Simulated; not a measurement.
ScCu: the change of phonon entropy and phonon heat capacity with temperature

Harmonic vibrational free energy, entropy and heat capacity at constant volume, per atom, from the force constants of a q mesh, imaginary modes left out; plane waves with PAW datasets, Gamma-centred k mesh. The results are calculated, by an electronic-structure code.

Structure of every row (space group Pm-3m, No. 221):
```
ScCu
1.0
      3.2113     0.0000     0.0000
      0.0000     3.2113     0.0000
      0.0000     0.0000     3.2113
Sc Cu
1 1
Direct
  0.50000 0.50000 0.50000
  0.00000 0.00000 0.00000
```

Settings of every row: functional PBEsol; dispersion none; spin none; wave cutoff 420 eV; k mesh 16x16x16; occupations fermi dirac; smearing width 0.15 eV; pressure 0 GPa; phonon method linear response; q mesh 4x4x4.

Limits: metal sensitive to the k mesh.

| row | temperature (K) | phonon entropy (kB/atom) | phonon heat capacity (kB/atom) | phonon free energy (meV/atom) |
| --- | --- | --- | --- | --- |
| 1 | 200 | 3.342 | 2.707 | -0.5 |
| 2 | 300 | 4.475 | 2.863 | -34.5 |
| 3 | 400 | ? | ? | ? |
| 4 | 500 | 5.963 | 2.949 | -125.5 |
| 5 | 600 | 6.502 | 2.964 | -179.2 |
| 6 | 700 | 6.96 | 2.974 | -237.3 |
| 7 | 800 | 7.357 | 2.98 | -299 |
| 8 | 900 | 7.708 | 2.984 | -363.9 |
| 9 | 1000 | 8.023 | 2.987 | -431.7 |

Question: what phonon entropy and phonon heat capacity should row 3 give?

Worked fit of phonon entropy. Entropy rises as the heat capacity times the change of ln T, so take t = ln(T / 300 K). The shown rows have t = -0.4055, 0, 0.5108, 0.6931, 0.8473, 0.9808, 1.0986, 1.204. Least squares give phonon entropy = 4.4843 + 2.85705 × t + 0.07111 × t² kB/atom; a straight line predicts inner rows, each left out in turn, worse (root mean square 0.018 against 0.0066 kB/atom). The rows lie off it by 0.005, -0.009, 0.001, 0.003, 0.004, 0.002, -0.001, -0.004 (root mean square 0.0044 kB/atom), a smooth pattern that one more power would take up: the form is only approximate. The slope at t = 0, 2.86 kB/atom, estimates the heat capacity at 300 K. The withheld row has t = 0.2877, so the fit gives 4.4843 + 2.85705 × (0.2877) + 0.07111 × (0.2877)² = 5.312 kB/atom.

The calculation gave 5.308 kB/atom. The fit lies 0.004 kB/atom (0.085 % of the column's range) above it; its largest miss of a shown row is 0.009 kB/atom.

Worked fit of phonon heat capacity. At high temperature a harmonic heat capacity falls short of its limit by a term in 1/T², so take t = (100 K / T)². The shown rows have t = 0.25, 0.11111, 0.04, 0.02778, 0.02041, 0.01562, 0.01235, 0.01. Least squares give phonon heat capacity = 2.9997 − 1.2806 × t + 0.44 × t² kB/atom; a straight line predicts inner rows, each left out in turn, worse (root mean square 0.0024 against 0.00049 kB/atom). All shown rows lie on it to the printed digit. The constant, 2.9997 kB/atom, is to be held against the harmonic limit of 3 k_B an atom. The withheld row has t = 0.0625, so the fit gives 2.9997 − 1.2806 × (0.0625) + 0.44 × (0.0625)² = 2.921 kB/atom.

The calculation gave 2.921 kB/atom. The fit meets it to the printed digit.

The other values of row 3: phonon free energy -76.8 meV/atom.

Cost: the PBEsol phonon run behind this took 20 min on 2 threads of Intel Xeon Platinum 8259CL (Skylake/Cascade Lake), with a peak memory of 3.7 GiB. The command was `dft run input.yaml --threads 2 --pin off --max-ram 6144MiB --backend cpu --events-out ev --progress --plain --runs-dir out`. The host was shared, so the time is rough. The program was a development build.
